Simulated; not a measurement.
Geometry optimisation: input, command and trajectory.

```yaml
crystal:
  lattice:
    - [4.7699994908, 0.0, 0.0]
    - [-2.3849997454, 4.130940735, 0.0]
    - [0.0, 0.0, 8.1]
  atoms:
    - { symbol: Ba, position: [0.0, 0.0, 0.0] }
    - { symbol: Mg, position: [0.3333333333, 0.6666666667, 0.6247] }
    - { symbol: Mg, position: [0.6666666667, 0.3333333333, 0.3753] }
    - { symbol: Sb, position: [0.3333333333, 0.6666666667, 0.268] }
    - { symbol: Sb, position: [0.6666666667, 0.3333333333, 0.732] }
basis:
  ecutwfc: 420
kpoints:
  mp_grid: { grid: [6, 6, 4] }
hamiltonian:
  xc: lda
scf:
  occupations: { method: gaussian, width: 0.02 }
output:
  forces: true
  stress: true
  eigenvalues: true
relax:
  adjacent_minimum: "off"
  f_tol: 0.01
  max_steps: 40
```

```bash
dft run input.yaml --threads 1 --pin off --max-ram 2560MiB --backend cpu --events-out ev --progress --plain --runs-dir out
```

Level of theory: DFT LDA, scalar-relativistic, plane waves, PAW.

Of 4 frames 3 are shown, positions in Å and forces in eV/Å; the SCF threshold varies from step to step.

```xyz
5
Lattice="4.7700 0.0000 0.0000 -2.3850 4.1309 0.0000 0.0000 0.0000 8.1000" Properties=species:S:1:pos:R:3:forces:R:3 pbc="T T T" step=1 free_energy_over_end_meV_per_atom=0.14
Ba    0.0000    0.0000    0.0000    0.0000    0.0000    0.0000
Mg    0.0000    2.7540    5.0601    0.0000    0.0000    0.0035
Mg    2.3850    1.3770    3.0399    0.0000    0.0000   -0.0035
Sb    0.0000    2.7540    2.1708    0.0000    0.0000   -0.0667
Sb    2.3850    1.3770    5.9292    0.0000    0.0000    0.0667
5
Lattice="4.7700 0.0000 0.0000 -2.3850 4.1309 0.0000 0.0000 0.0000 8.1000" Properties=species:S:1:pos:R:3:forces:R:3 pbc="T T T" step=2 free_energy_over_end_meV_per_atom=0.06
Ba    0.0000    0.0000    0.0000    0.0000    0.0000    0.0000
Mg    0.0000    2.7540    5.0576    0.0000    0.0000   -0.0013
Mg    2.3850    1.3770    3.0424    0.0000    0.0000    0.0013
Sb    0.0000    2.7540    2.1527    0.0000    0.0000    0.0442
Sb    2.3850    1.3770    5.9473    0.0000    0.0000   -0.0442
5
Lattice="4.7700 0.0000 0.0000 -2.3850 4.1309 0.0000 0.0000 0.0000 8.1000" Properties=species:S:1:pos:R:3:forces:R:3 pbc="T T T" step=4 free_energy_over_end_meV_per_atom=0.00
Ba    0.0000    0.0000    0.0000    0.0000    0.0000    0.0000
Mg    0.0000    2.7540    5.0586    0.0000    0.0000    0.0001
Mg    2.3850    1.3770    3.0414    0.0000    0.0000   -0.0001
Sb    0.0000    2.7540    2.1599    0.0000    0.0000   -0.0001
Sb    2.3850    1.3770    5.9401    0.0000    0.0000    0.0001
```

The run took 23 s on 1 thread of Arm Neoverse V2, on a shared host, peak memory 0.43 GiB.